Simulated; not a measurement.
Relax this structure to zero stress and force, keeping its symmetry:

```
Al Ni
1.0
     3.97400    0.00000    0.00000
    -1.98700    3.44159    0.00000
     0.00000    0.00000    4.90426
Al Ni
2 4
Direct
  0.33333 0.66667 0.18987
  0.66667 0.33333 0.81013
  0.33333 0.66667 0.68511
  0.66667 0.33333 0.31489
  0.00000 0.00000 0.50000
  0.00000 0.00000 0.00000
```

The calculation used DFT PBE, scalar-relativistic, plane waves, PAW.

Plane waves to 420 eV, a k mesh through Γ of 12×12×8 on the computed 6-atom cell and Gaussian smearing (0.10 eV); no spin polarisation.

Q: What does it relax to?

A: The volume goes up by 0.44 Å³/atom to 11.62 Å³/atom, and the energy falls by 9.7 meV/atom. Final structure:
```
Al Ni
1.0
     4.02426    0.00000    0.00000
    -2.01213    3.48511    0.00000
     0.00000    0.00000    4.97081
Al Ni
2 4
Direct
  0.33333 0.66667 0.19316
  0.66667 0.33333 0.80684
  0.33333 0.66667 0.68907
  0.66667 0.33333 0.31093
  0.00000 0.00000 0.50000
  0.00000 0.00000 0.00000
```

A run of the PBE cell relaxation behind this (6 atoms in its input) took 2.1 min on one thread of AMD EPYC 7R43 (Zen 3), with a peak memory of 0.63 GiB. The host was shared, so the time is rough. The program was a development build.
